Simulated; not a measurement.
Na₄Ti₅O₁₂: do the settings matter for the field gradients?

Cell: a Materials Project structure (computed, not necessarily an observed phase).

```cif
data_Na4Ti5O12
_symmetry_space_group_name_H-M 'P-3'
_symmetry_Int_Tables_number 147
_cell_length_a 5.3154
_cell_length_b 5.3154
_cell_length_c 9.5436
_cell_angle_alpha 90.000
_cell_angle_beta 90.000
_cell_angle_gamma 120.000
loop_
_atom_site_label
_atom_site_type_symbol
_atom_site_symmetry_multiplicity
_atom_site_Wyckoff_symbol
_atom_site_fract_x
_atom_site_fract_y
_atom_site_fract_z
Na1 Na 2 d 0.6667 0.3333 0.4005
Na3 Na 2 c 0.0000 0.0000 0.8099
Ti5 Ti 2 d 0.3333 0.6667 0.9720
Ti6 Ti 1 b 0.0000 0.0000 0.5000
Ti7 Ti 2 d 0.3333 0.6667 0.2823
O10 O 6 g 0.4275 0.0166 0.8778
O13 O 6 g 0.7632 0.0953 0.6213
```

One atom of each set is listed.

Reference run. All values are calculated (DFT, PBE, plane waves and PAW, scalar-relativistic, 420 eV cutoff, Γ-centred 5×5×3 k-points, Fermi–Dirac smearing 0.02 eV), not measured.

**Question.** The input is changed as follows: `hamiltonian.hubbard`: not typed → {sites: [{species: Ti, l: d, u_eff: -5.0}]}; `scf.max_iter`: not typed → 60. What happens to V_zz (10²¹ V/m²) and η?

**Answer.** 

```json
{"site": "Na1", "V_zz reference": "1.37", "η reference": "0.00", "V_zz changed": "1.28", "η changed": "0.00"}
{"site": "Na3", "V_zz reference": "0.65", "η reference": "0.00", "V_zz changed": "0.62", "η changed": "0.00"}
{"site": "Ti5", "V_zz reference": "-0.12", "η reference": "0.00", "V_zz changed": "-0.32", "η changed": "0.00"}
{"site": "Ti6", "V_zz reference": "-1.08", "η reference": "0.00", "V_zz changed": "-1.08", "η changed": "0.00"}
{"site": "Ti7", "V_zz reference": "0.59", "η reference": "0.00", "V_zz changed": "0.43", "η changed": "0.00"}
{"site": "O10", "V_zz reference": "1.55", "η reference": "0.96", "V_zz changed": "1.16", "η changed": "0.99"}
{"site": "O13", "V_zz reference": "1.80", "η reference": "0.11", "V_zz changed": "0.87", "η changed": "0.47"}
```

The largest change of V_zz is on O13, from 1.80 to 0.87. In per cent, |V_zz| changes by -7 to -4 on Na, -28 to +1 on Ti, -52 to -26 on O (all sites that start above 0.5). Where |V_zz| stays above 0.1, η moves most on O13, from 0.11 to 0.47. At these positions the changed run has forces up to 0.3 eV/Å, so its atoms aren't at their own equilibrium. SCF iterations: 9 and 13. The changed input holds a negative U, so its numbers aren't properties of the crystal.

Cost: of two timed runs behind this (inputs of 21 atoms), the shorter took 38 s of wall time and the longer 52 s, on one thread of Arm Neoverse V1. Launch command: `dft run input.yaml --threads 1 --pin off --max-ram 2560MiB --backend cpu --events-out ev --progress --plain --runs-dir out`. The hosts were shared, and the program was a development build.
